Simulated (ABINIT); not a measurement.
## NbB2: single point with LDA

The system is NbB2.

```
Nb B
1.0
     3.09194    0.00000    0.00000
    -1.54597    2.67770    0.00000
     0.00000    0.00000    3.22714
Nb B
1 2
Direct
  0.00000 0.00000 0.00000
  0.66667 0.33333 0.50000
  0.33333 0.66667 0.50000
```

The cell isn't the ideal one: cell relaxed.

```json
{
  "Program": "ABINIT 10.8.3 (patched build)",
  "Task": "single point",
  "Functional": "LDA",
  "Potentials or basis": "HGH LDA",
  "Cutoff": "707 eV",
  "k mesh": "8 × 8 × 6",
  "Occupations": "fermi-dirac, width 0.05 eV",
  "Spin": "no spin polarisation"
}
```

```json
{"Band gap on the k mesh": "none (metal or under the smearing width)", "Valence electrons inside the program's atomic spheres": "Nb 2.06; B 2.79"}
```

Levels at points of the mesh, in eV from the Fermi level:
| k point | band 2 | band 3 | band 4 | band 5 | band 6 | band 7 | band 8 | band 9 |
| --- | --- | --- | --- | --- | --- | --- | --- | --- |
| (0.00, 0.00, 0.00) | -4.76 | -4.76 | -4.50 | -3.04 | 1.09 | 1.09 | 3.36 | 3.36 |
| (0.50, 0.00, 0.00) | -10.12 | -5.34 | -4.76 | -4.46 | 0.16 | 2.12 | 2.40 | 3.17 |
| (0.00, 0.00, 0.50) | -8.96 | -2.27 | -2.27 | -2.06 | -2.06 | -1.40 | -1.40 | 0.96 |
| (0.50, 0.00, 0.50) | -8.38 | -6.69 | -6.11 | -3.77 | 2.42 | 2.89 | 3.96 | 5.36 |

It took 7.2 s on 1 thread of Arm Neoverse V2, on a shared host, peak memory 0.07 GiB.

Caveat: HGH potentials are hard and often keep d shells in the core, so these values are rough.
